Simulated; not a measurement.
## Li: the effect of target pressure

Li:

```
Li
1.0
     3.11100    0.00000    0.00000
    -1.55550    2.69421    0.00000
     0.00000    0.00000    5.09300
Li
2
Cartesian
  1.5555 0.8981 3.8197
  0.0000 1.7961 1.2732
```

This isn't the form of Li at room conditions, which is bcc.

Alike in all runs:

| Quantity | Value |
| --- | --- |
| Program | unnamed code |
| Task | relaxation of cell and atoms |
| Functional | PBEsol |
| Potentials or basis | built-in PAW |
| Cutoff | 420 eV (not typed: the program's choice for these potentials) |
| k mesh | 10 × 10 × 5 |
| Occupations | fermi-dirac, width 0.05 eV |
| Spin | no spin polarisation |

Each run relaxes the cell or the atoms first.

```csv
target pressure,relaxed volume (Å³/atom)
0 GPa,20.14
2 GPa,17.91
5 GPa,15.79
10 GPa,?
20 GPa,11.43
30 GPa,10.09
```

What does the run with target pressure 10 GPa give?

Relaxed volume 13.72 Å³/atom.

Worked out: In Murnaghan's law V^(-B') rises as a straight line in P. The other rows fit best with B' = 2.7, V0 = 20.09 Å³/atom and B0 = 15 GPa, which gives 13.71 Å³/atom at 10 GPa, against the run's 13.72.

Caveats: the plane-wave basis is chosen anew once the cell has moved, so the energies of steps on either side of that aren't comparable; the volume moved by over 15 % (some runs).

Run times: 6 timed runs behind this (PBEsol cell relaxation; inputs of 2 atoms) needed 0.97 to 1.9 s of wall time each (median 1.4 s), on 2 threads of Intel Xeon 6975P-C (Granite Rapids). Launch command: `dft run input.yaml --threads 2 --pin off --max-ram 5632MiB --backend cpu --events-out ev --progress --plain --runs-dir out`. The hosts were shared, and the program was a development build.
